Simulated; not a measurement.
LiTaWO₆: 181Ta nuclear quadrupole resonance

Cell: a Materials Project structure (computed, not necessarily an observed phase), atoms as given.

Space group P4_122 (No. 91); a = 7.4435, c = 10.4481 Å.

| site | Wyckoff | site symmetry | x | y | z |
| --- | --- | --- | --- | --- | --- |
| Li | 4b | .2. | 0.5000 | 0.1371 | 0.0000 |
| Ta | 4b | .2. | 0.5000 | 0.7412 | 0.0000 |
| W | 4a | .2. | 0.0000 | 0.7479 | 0.0000 |
| O13 | 4c | ..2 | 0.5598 | 0.5598 | 0.8750 |
| O14 | 4c | ..2 | 0.9290 | 0.9290 | 0.8750 |
| O15 | 8d | 1 | 0.5651 | 0.9465 | 0.8790 |
| O17 | 8d | 1 | 0.7431 | 0.2450 | 0.8095 |

One atom of each set is listed.

The numbers come from a DFT calculation (PBE, plane waves and PAW, scalar-relativistic, 420 eV cutoff, Γ-centred 3×3×2 k-points, Fermi–Dirac smearing 0.02 eV).

181Ta: I = 7/2, Q = 3170 mb (year-2017 value). Static lattice, zero field.

Problem. At which frequencies do the 181Ta NQR lines lie?

Solution. For I = 7/2 and η = 0 the lines are |C_Q|/14 times 1, 2 and 3; η shifts the lowest up most.

```
site  atoms  V_zz (10²¹ V/m²)  C_Q (MHz)     η  line frequencies (MHz)
  Ta      4              8.13        623  0.12       46.8, 88.3, 133.3
```

The largest force is 0.6 eV/Å, so the atoms aren't at the calculated equilibrium and relaxing them would move these values. Without spin–orbit coupling the gradients at and beside Ta can be off by some per cent, at some sites by more. With these PAW files V_zz is typically within 2 to 3 % of all-electron values, but misses above 10 % occur on Ta.

The run took 3.1 min of wall time (3.1 min of CPU time) and 1.1 GiB at its peak, on 1 thread of Arm Neoverse N1 (aarch64; 8 cores open to the job, memory cap 2.5 GiB, no GPU), a shared host with a load of 0.3 a core.
